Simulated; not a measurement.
## Tl2O: the gap from level to level

A database entry relaxed whole under PBEsol at zero pressure (R-3m, No. 166):

```
CELL_PARAMETERS angstrom
1.75502 1.01326 12.55773
-1.75502 1.01326 12.55773
0.00000 -2.02652 12.55773
ATOMIC_POSITIONS crystal
Tl 0.29018 0.29018 0.29018
Tl 0.70982 0.70982 0.70982
Tl 0.12292 0.12292 0.12292
Tl 0.87708 0.87708 0.87708
O 0.41652 0.41652 0.41652
O 0.58348 0.58348 0.58348
```

Its volume is 22.33 Å³ an atom, -0.8 % against the entry's 22.51, a cell as deposited in COD (1971).

Single points on this cell with plane-wave PAW DFT (hybrids 420 eV; fermi-dirac occupations of width 0.020 eV; no moments): HSE06 on a 4×4×4 Γ-centred mesh; PBE0 on a 4×4×4 Γ-centred mesh. A PBEsol run on the same cell placed the band edges, to judge whether these meshes hold them.

**Question.** What does each level give for gap and charges?

**Answer.** The runs give:

```json
{"level": "HSE06", "gap (eV), or kind": "1.07", "pressure (GPa)": "1.9", "Bader charge of Tl (e)": "+0.61", "Bader charge of O (e)": "-1.23"}
{"level": "PBE0", "gap (eV), or kind": "1.67", "pressure (GPa)": "1.9", "Bader charge of Tl (e)": "+0.61", "Bader charge of O (e)": "-1.23"}
```

PBE0 keeps its exact exchange at long range, where HSE06 screens it, and its gap is wider by 0.60 eV on their common mesh.

Caveats: the relaxation kept the start's symmetry; HSE06 is read on its mesh and at the zone's corners, PBE0 on its mesh alone; hybrid pressures are good to a few tenths of a GPa; pressure is positive in compression.

Time and hardware: 5 timed runs behind this (inputs of 6 atoms) took 42 s to 6.4 min of wall time each (median 82 s), on 2 threads of Intel Xeon Platinum 8259CL (Skylake/Cascade Lake). Launch command: `dft run input.yaml --threads 2 --pin off --max-ram 5632MiB --backend cpu --events-out ev --progress --plain --runs-dir out`. The hosts were shared, and the program was a development build.
